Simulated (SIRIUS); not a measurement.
# Yb: equation of state with PBEsol

The system is Yb.

```
Yb
1.0
     0.00000    2.74310    2.74310
     2.74310    0.00000    2.74310
     2.74310    2.74310    0.00000
Yb
1
Direct
  0.00000 0.00000 0.00000
```

| Item | Value |
| --- | --- |
| Program | SIRIUS 7.12.0 |
| Task | equation of state |
| Functional | PBEsol |
| Potentials or basis | all-electron FP-LAPW |
| Cutoff | 168 eV |
| Basis | apw+lo standard |
| k mesh | 8 × 8 × 8 |
| Occupations | fermi-dirac, width 0.05 eV |
| Spin | collinear spin, ferromagnetic start |
| Starting moments | [1.0] μB |

```
Equilibrium volume : outside the volumes run
```

Energy against volume, from the lowest point:
```
volume (Å³/atom)  energy (meV/atom)
          38.805               0.00
          39.630              14.89
          40.456              30.67
          41.281              47.45
          42.107              64.94
          42.933              82.74
          43.758             101.72
```

All runs of the series together: 16 min on 1 thread of Arm Neoverse V1 (shared host).

Caveat: the minimum lies near or beyond the end of the volumes run. The state reached can hang on the start; a lower one may exist.
